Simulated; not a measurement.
# One structure, 3 elements: MgTe, SrTe, BaTe

Plane-wave DFT with scalar-relativistic PAW potentials, cutoff 500 eV, Γ-centred meshes chosen by cell and gap, Gaussian smearing with energies taken to zero width. Every cell was relaxed (cell and atoms) in a run of its own, within the symmetry of its start. Functional: r2SCAN.

All members share space group Fm-3m and the same sites; only the element on one set of sites changes (Mg, Sr, Ba). Members needn't be the stable form of their composition. Energies over the elements, where given, are against the elements' standard states in the same functional (H₂, N₂, O₂ and halogens uncorrected, Hg as a solid). The first member:

Space group Fm-3m (No. 225). a = 5.951 Å, b = 5.951 Å, c = 5.951 Å, α = 90.00°, β = 90.00°, γ = 90.00°
| atom | site | symmetry | x | y | z |
| --- | --- | --- | --- | --- | --- |
| Mg | 4a | m-3m | 0.0000 | 0.0000 | 0.0000 |
| Te | 4b | m-3m | 0.5000 | 0.0000 | 0.0000 |

| compound | V (Å³/atom) | a (Å) | gap on mesh (eV) | energy over elements (eV/atom) |
| --- | --- | --- | --- | --- |
| MgTe | 26.34 | 5.951 | 1.00 | -0.990 |
| BaTe | 44.05 | 7.064 | 2.00 | -2.122 |

**Question.** Predict the member with Sr.

**Answer.** V (Å³/atom) 37.63, a (Å) 6.702, gap on mesh (eV) 2.17, energy over elements (eV/atom) -2.044. Interpolating linearly in period between Mg and Ba would give 38.15 Å³/atom (1.4 % too large) and a gap of 1.67 eV, with -1.745 eV/atom over the elements. Over the whole series the volume grows at each step down the group; the gap has no steady trend; binding against the elements strengthens.

Spin-orbit coupling is left out, which matters for the bands of heavy elements.

Time and hardware: 7 timed runs behind this took 7.4 to 37 s of wall time each (median 13 s), on one thread of Arm Neoverse V1 or Arm Neoverse V2 (where recorded). Some hosts were shared, so the times are rough. The program was a development build.
